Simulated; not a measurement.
Molecular dynamics on a 2×2×1 supercell (32 atoms) of YO2H (P2_1/m), relaxed with r2SCAN. Forces come from r2SCAN: Langevin thermostat and barostat (NPT), 100 K, steps of 1 fs. Spin polarisation is off, nuclei are classical, and the run is far too short for thermal averages.

```yaml
crystal:
  lattice:
    - [8.6063508313, 0.0, 0.0047168873]
    - [0.0, 7.2764286341, 0.0]
    - [-1.9399897112, 0.0, 5.6395610877]
  atoms:
    - { symbol: "Y", position: [0.1659196619, 0.375, 0.6888340975] }
    - { symbol: "Y", position: [0.3340803381, 0.125, 0.3111659025] }
    - { symbol: H, position: [0.0100199395, 0.125, 0.9222699415] }
    - { symbol: H, position: [0.4899800605, 0.375, 0.0777300585] }
    - { symbol: O, position: [0.1169739748, 0.125, 0.4492219721] }
    - { symbol: O, position: [0.3830260252, 0.375, 0.5507780279] }
    - { symbol: O, position: [0.1248505668, 0.125, 0.9381560221] }
    - { symbol: O, position: [0.3751494332, 0.375, 0.0618439779] }
    - { symbol: "Y", position: [0.1659196619, 0.875, 0.6888340975] }
    - { symbol: "Y", position: [0.3340803381, 0.625, 0.3111659025] }
    - { symbol: H, position: [0.0100199395, 0.625, 0.9222699415] }
    - { symbol: H, position: [0.4899800605, 0.875, 0.0777300585] }
    - { symbol: O, position: [0.1169739748, 0.625, 0.4492219721] }
    - { symbol: O, position: [0.3830260252, 0.875, 0.5507780279] }
    - { symbol: O, position: [0.1248505668, 0.625, 0.9381560221] }
    - { symbol: O, position: [0.3751494332, 0.875, 0.0618439779] }
    - { symbol: "Y", position: [0.6659196619, 0.375, 0.6888340975] }
    - { symbol: "Y", position: [0.8340803381, 0.125, 0.3111659025] }
    - { symbol: H, position: [0.5100199395, 0.125, 0.9222699415] }
    - { symbol: H, position: [0.9899800605, 0.375, 0.0777300585] }
    - { symbol: O, position: [0.6169739748, 0.125, 0.4492219721] }
    - { symbol: O, position: [0.8830260252, 0.375, 0.5507780279] }
    - { symbol: O, position: [0.6248505668, 0.125, 0.9381560221] }
    - { symbol: O, position: [0.8751494332, 0.375, 0.0618439779] }
    - { symbol: "Y", position: [0.6659196619, 0.875, 0.6888340975] }
    - { symbol: "Y", position: [0.8340803381, 0.625, 0.3111659025] }
    - { symbol: H, position: [0.5100199395, 0.625, 0.9222699415] }
    - { symbol: H, position: [0.9899800605, 0.875, 0.0777300585] }
    - { symbol: O, position: [0.6169739748, 0.625, 0.4492219721] }
    - { symbol: O, position: [0.8830260252, 0.875, 0.5507780279] }
    - { symbol: O, position: [0.6248505668, 0.625, 0.9381560221] }
    - { symbol: O, position: [0.8751494332, 0.875, 0.0618439779] }
kpoints:
  mp_grid: { grid: [2, 2, 2] }
hamiltonian:
  xc: r2scan
scf:
  occupations: { method: fermi_dirac, width: 0.02 }
md:
  ensemble: npt_langevin
  temperature: 100
  timestep: 1.0
  n_steps: 30
  initial_velocities: maxwell_boltzmann
  seed: 5739
```

Run as `dft run input.yaml --threads 4 --pin off --max-ram 4608MiB --backend cpu --events-out ev --progress --plain --runs-dir out`. It ended after 7.6 min on 4 threads of Arm Neoverse N1, with other jobs on the host; peak host memory 2.3 GiB.

```tsv
step	t (fs)	T (K)	free energy F from step 0 (meV/atom)	kinetic energy (meV/atom)	pressure (GPa)	volume (Å³/atom)	largest force (eV/Å)
0	0	97	0.0	12.5	0.14	11.04	0.00
1	1	98	0.6	12.7	0.16	11.04	0.74
2	2	88	1.5	11.3	0.16	11.04	1.05
3	3	86	1.5	11.2	0.12	11.04	0.86
4	4	82	1.4	10.6	0.10	11.04	0.54
5	5	76	2.1	9.8	0.16	11.04	0.73
6	6	68	3.5	8.8	0.25	11.04	1.02
7	7	64	4.2	8.3	0.29	11.04	1.03
8	8	64	4.1	8.2	0.29	11.04	0.76
9	9	58	4.7	7.5	0.32	11.04	0.57
10	10	47	6.0	6.0	0.39	11.04	0.93
11	11	44	6.9	5.6	0.43	11.04	0.99
12	12	44	6.8	5.7	0.40	11.04	0.98
13	13	42	6.7	5.5	0.41	11.04	0.70
14	14	40	7.2	5.1	0.46	11.04	0.85
15	15	35	7.8	4.6	0.47	11.04	1.12
16	16	39	7.8	5.0	0.41	11.05	1.19
17	17	41	7.5	5.3	0.30	11.05	0.88
18	18	41	7.6	5.2	0.25	11.05	0.80
```

The temperature starts at 97 K, is lowest at step 15 (35 K, 15 fs) and ends at 41 K. The thermostat hasn't had time to restore it. The atoms start on their lattice sites with kinetic energy alone, so much of it first passes into potential energy. The job's limit cut the run after 18 of 30 steps.

Positions (Å) and forces (eV/Å) at step 18:
```
cell (Å): 8.610 0.000 0.005; 0.000 7.279 0.000; -1.941 0.000 5.642
Y    0.083   2.736   3.887     0.037   0.015  -0.024
Y    2.274   0.916   1.777    -0.177  -0.490  -0.610
H   -1.705   0.926   5.106    -0.363  -0.172   0.084
H    4.061   2.769   0.517    -0.307  -0.084  -0.164
O    0.134   0.894   2.566    -0.022   0.323  -0.095
O    2.224   2.707   3.069    -0.177   0.341   0.389
O   -0.772   0.933   5.307     0.543   0.232  -0.112
O    3.111   2.696   0.338     0.293   0.198   0.111
Y    0.118   6.374   3.858    -0.368  -0.073   0.608
Y    2.269   4.530   1.771     0.023   0.351  -0.572
H   -1.732   4.499   5.064     0.484   0.096   0.167
H    4.054   6.483   0.377     0.655  -0.015   0.098
O    0.114   4.594   2.502     0.392  -0.516   0.167
O    2.255   6.333   3.100    -0.317   0.187  -0.033
O   -0.777   4.581   5.224    -0.189  -0.263   0.262
O    3.114   6.355   0.342    -0.727  -0.101  -0.097
Y    4.394   2.713   3.890     0.099   0.263   0.011
Y    6.594   0.908   1.765    -0.178  -0.332  -0.171
H    2.596   0.984   5.137     0.260   0.031   0.140
H    8.396   2.689   0.414    -0.645   0.045  -0.024
O    4.395   0.890   2.549     0.547   0.260  -0.229
O    6.525   2.736   3.057     0.135  -0.309   0.455
O    3.554   0.956   5.271    -0.275  -0.197   0.188
O    7.424   2.742   0.342     0.638  -0.132   0.044
Y    4.380   6.366   3.879     0.313  -0.079   0.403
Y    6.583   4.549   1.778    -0.109   0.421  -0.425
H    2.647   4.574   5.238    -0.241   0.049  -0.022
H    8.363   6.233   0.372     0.064   0.129   0.019
O    4.452   4.545   2.558    -0.225  -0.207  -0.265
O    6.519   6.369   3.187     0.151   0.198  -0.580
O    3.604   4.582   5.272    -0.093  -0.325   0.226
O    7.411   6.368   0.370    -0.218   0.155   0.052
```
